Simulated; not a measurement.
Crystal: LiPb.

```
Pb Li
1.0
     2.49350    1.43962    2.06267
    -2.49350    1.43962    2.06267
     0.00000   -2.87925    2.06267
Pb Li
1 1
Cartesian
  0.0000 0.0000 0.0000
  0.0000 0.0000 3.0940
```

Base run:

```yaml
Program: an electronic-structure code
Functional: BLYP
Potentials_or_basis: all-electron LAPW, scalar-relativistic
Cutoff: 150 eV (chosen from the basis error)
Basis_error_allowed: 0.001 eV/atom
k_mesh: 8 × 8 × 8
Occupations: fermi-dirac, width 0.05 eV
Spin: no spin polarisation
```

Its results: pressure 2.9 GPa.

Problem. After a change of settings the same cell gave: pressure -2.3 GPa. Which change was it?
A. functional from BLYP to PBEsol
B. functional from BLYP to LDA
C. functional from BLYP to PBE
D. functional from BLYP to RPBE

Solution. B.

LDA binds more tightly than BLYP, so the same cell stands under less pressure.

Run times: 7 timed runs behind this (inputs of 2 atoms) took 6.9 to 13 s of wall time each (median 12 s), on one thread of Arm Neoverse V1. The hosts were shared with other jobs. The program was a development build.
